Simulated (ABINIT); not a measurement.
# SnSe2 (P-3m1) in ABINIT: a series of runs, part 2 of 2

ABINIT 10.8.3 (patched build). Earlier steps stand in the parts before.

## Step 3: Single point, PBEsol

The input, run.abi:

```
pp_dirpath "./"
pseudos "Sn.GGA_PBE-JTH.xml, Se.GGA_PBE-JTH.xml"

acell 3.811 3.811 6.136 Angstrom
rprim
     1.0000000000     0.0000000000     0.0000000000
    -0.5000000000     0.8660254038     0.0000000000
     0.0000000000     0.0000000000     1.0000000000
ntypat 2
znucl 50 34
natom 3
typat 1 2 2
xred
     0.0000000000     0.0000000000     0.0000000000
     0.6666666667     0.3333333333     0.7510000000
     0.3333333333     0.6666666667     0.2490000000

ecut 15.0
pawecutdg 30.0

kptopt 1
ngkpt 5 5 3
nshiftk 1
shiftk 0.0 0.0 0.0

ixc -116133

nband 17
occopt 3
tsmear 0.00183747

nstep 100
tolvrs 1.0e-9

iomode 3
prtwf 0
prtden 0
prteig 0
prtebands 0
enunit 2
```

Potentials or basis: JTH PAW PBE v2.0.

Command:

```
> abinit run.abi > log 2>&1
```

run.abo:

```text
.Version 10.8.3 of ABINIT
 Symmetries : space group P-3 m 1 (#164); Bravais hP (primitive hexag.)
================================================================================
 Values of the parameters that define the memory need of the present run
     intxc =       0    ionmov =       0      iscf =      17    lmnmax =      18
     lnmax =       6     mgfft =      45  mpssoang =       3    mqgrid =    3001
     natom =       3  nloc_mem =       2    nspden =       1   nspinor =       1
    nsppol =       1      nsym =      12    n1xccc =       1    ntypat =       2
    occopt =       3   xclevel =       2
       mpw =        1458          nfft =       32805          nkpt =          12
 PAW method is used; the additional fine FFT grid is defined by:
   mgfftf=        60    nfftf =     77760
================================================================================
================================================================================

--------------------------------------------------------------------------------
------------- Echo of variables that govern the present computation ------------
--------------------------------------------------------------------------------
 -outvars: echo values of preprocessed input variables --------
            acell      7.2017462658E+00  7.2017462658E+00  1.1595359509E+01 Bohr
              amu      1.18710000E+02  7.89600000E+01
             ecut      1.50000000E+01 Hartree
           enunit           2
              ixc     -116133
[... 232 lines left out ...]
total_energy_dc_eV  : -2.41937547529413E+03
...

--- !EnergyTermsWithPAWCore
iteration_state     : {dtset: 1, }
comment             : 'Components of total free energy, including PAW core contributions'
Total energy        : -1.10315379571325E+04
Total energy DC     : -1.10315379615388E+04
Total energy (eV)   : -3.00183440238732E+05
Total energy DC (eV): -3.00183440358634E+05
...

 Cartesian components of stress tensor (hartree/bohr^3)
  sigma(1 1)= -6.70690391E-05  sigma(3 2)=  0.00000000E+00
  sigma(2 2)= -6.70690394E-05  sigma(3 1)=  0.00000000E+00
  sigma(3 3)= -1.20106502E-04  sigma(2 1)=  0.00000000E+00

-Cartesian components of stress tensor (GPa)         [Pressure=  2.4934E+00 GPa]
- sigma(1 1)= -1.97323926E+00  sigma(3 2)=  0.00000000E+00
- sigma(2 2)= -1.97323927E+00  sigma(3 1)=  0.00000000E+00
- sigma(3 3)= -3.53365528E+00  sigma(2 1)=  0.00000000E+00

== END DATASET(S) ==============================================================
================================================================================

 -outvars: echo values of variables after computation  --------
            acell      7.2017462658E+00  7.2017462658E+00  1.1595359509E+01 Bohr
           etotal     -8.8910408805E+01
            fcart      4.9851709549E-29  8.6345693781E-29 -0.0000000000E+00
                       1.2462927387E-28  4.3172846890E-29 -1.0939916550E-02
                      -1.7448098342E-28 -1.2951854067E-28  1.0939916550E-02
            rprim      1.0000000000E+00  0.0000000000E+00  0.0000000000E+00
                      -5.0000000000E-01  8.6602540380E-01  0.0000000000E+00
                       0.0000000000E+00  0.0000000000E+00  1.0000000000E+00
           strten     -6.7069039127E-05 -6.7069039428E-05 -1.2010650165E-04
                       0.0000000000E+00  0.0000000000E+00  0.0000000000E+00
           xangst      0.0000000000E+00  0.0000000000E+00  0.0000000000E+00
                       1.9055000000E+00  1.1001409380E+00  4.6081360000E+00
                       3.9252476502E-17  2.2002818759E+00  1.5278640000E+00
             xred      0.0000000000E+00  0.0000000000E+00  0.0000000000E+00
                       6.6666666667E-01  3.3333333333E-01  7.5100000000E-01
                       3.3333333333E-01  6.6666666667E-01  2.4900000000E-01
 Calculation completed.
```

What came out:

```
Free energy                                           : -2419.3755 eV
Largest force                                         : 0.563 eV/Å
Band gap on the k mesh                                : 0.72 eV, indirect (least direct gap 1.00 eV)
Valence electrons inside the program's atomic spheres : Sn 11.93; Se 3.93
```

Forces in eV/Å, atoms in the order of the input:
```
Sn   0.000  0.000  0.000
Se   0.000  0.000 -0.563
Se   0.000  0.000  0.563
```

Caveat: the cutoff is too short for stress, so the log's stress isn't used; the PAW data sets were made with another functional, which shifts forces and pressure a little; spin-orbit coupling is left out, which moves the levels of the heavy elements; an odd mesh through Γ misses points on the zone boundary, where band edges often lie; this functional lacks dispersion, which binds the layers, so the pressure and a relaxed spacing across them are unreliable.

## Step 4: Single point, PBE

run.abi, as its differences from that of step 3:

```diff
@@ -1 +1,2 @@
+# Pseudopotentials
 pp_dirpath "./"
@@ -3,3 +4,4 @@
 
-acell 3.811 3.811 6.136 Angstrom
+# Structure
+acell 7.2017462609 7.2017462609 11.5953595007
 rprim
@@ -17,7 +19,9 @@
 
-ecut 15.0
+# Plane-wave basis
+ecut 408.170794 eV
 pawecutdg 30.0
 
+# k points
 kptopt 1
-ngkpt 5 5 3
+ngkpt 6 6 4
 nshiftk 1
@@ -25,8 +29,11 @@
 
-ixc -116133
+# Exchange and correlation
+ixc 11
 
+# Bands and occupations
 nband 17
 occopt 3
-tsmear 0.00183747
+tsmear 0.05 eV
 
+# SCF cycle
 nstep 100
@@ -34,2 +41,3 @@
 
+# Output
 iomode 3
@@ -39,2 +47,2 @@
 prtebands 0
-enunit 2
+enunit 1
```

Command:

```
> abinit run.abi > log 2>&1
```

The run converged. Its results:

- Free energy: -2419.1348 eV
- Largest force: 0.785 eV/Å
- Band gap on the k mesh: 0.82 eV, indirect (least direct gap 1.10 eV)
- Valence electrons inside the program's atomic spheres: Sn 11.92; Se 3.95

Forces on the atoms (eV/Å):
```
Sn   0.000  0.000  0.000
Se   0.000  0.000 -0.785
Se   0.000  0.000  0.785
```

Levels at points of the mesh, in eV from the valence-band top:
```
           k point  band 9  band 10  band 11  band 12  band 13  band 14  band 15  band 16  band 17
(0.00, 0.00, 0.00)   -0.69    -0.69    -0.37    -0.37     0.00     1.10     2.96     4.67     4.67
(0.50, 0.00, 0.00)   -4.47    -2.90    -2.67    -1.19    -0.29     1.16     3.81     5.47     5.50
(0.00, 0.00, 0.50)   -2.04    -0.78    -0.78    -0.22    -0.22     2.46     2.94     4.39     4.39
(0.50, 0.00, 0.50)   -4.92    -2.51    -1.98    -0.82    -0.68     0.88     4.27     4.85     5.87
```

Caveat: the cutoff is too short for stress, so the log's stress isn't used; spin-orbit coupling is left out, which moves the levels of the heavy elements; this functional lacks dispersion, which binds the layers, so the pressure and a relaxed spacing across them are unreliable.

## Step 5: Overview

```csv
level,k mesh,cutoff (eV),fine-grid cutoff,gap on the mesh (eV),largest force (eV/Å)
r2SCAN,5 × 5 × 3,490,979.61 eV,1.08,0.47
PBEsol,5 × 5 × 3,408,816.342 eV,0.72,0.56
PBE,6 × 6 × 4,408,816.342 eV,0.82,0.78
```

Alike in all rows: task single point; potentials or basis JTH PAW PBE v2.0; no spin polarisation; cell as given; smearing fermi-dirac 0.05 eV.

On the cell as given the gap runs from 0.72 eV (PBEsol) to 1.08 eV (r2SCAN); the meshes differ, which moves gaps too.

Caveats: spin-orbit coupling is left out, which moves the levels of the heavy elements; the PAW data sets were made with another functional, which shifts forces and pressure a little (some runs); an odd mesh through Γ misses points on the zone boundary, where band edges often lie (some runs); this functional lacks dispersion, which binds the layers, so the pressure and a relaxed spacing across them are unreliable (some runs); totals of a meta-GGA on PAW files have another zero than those of a GGA (some runs).

Absolute energies hang on the potentials; compare differences alone.
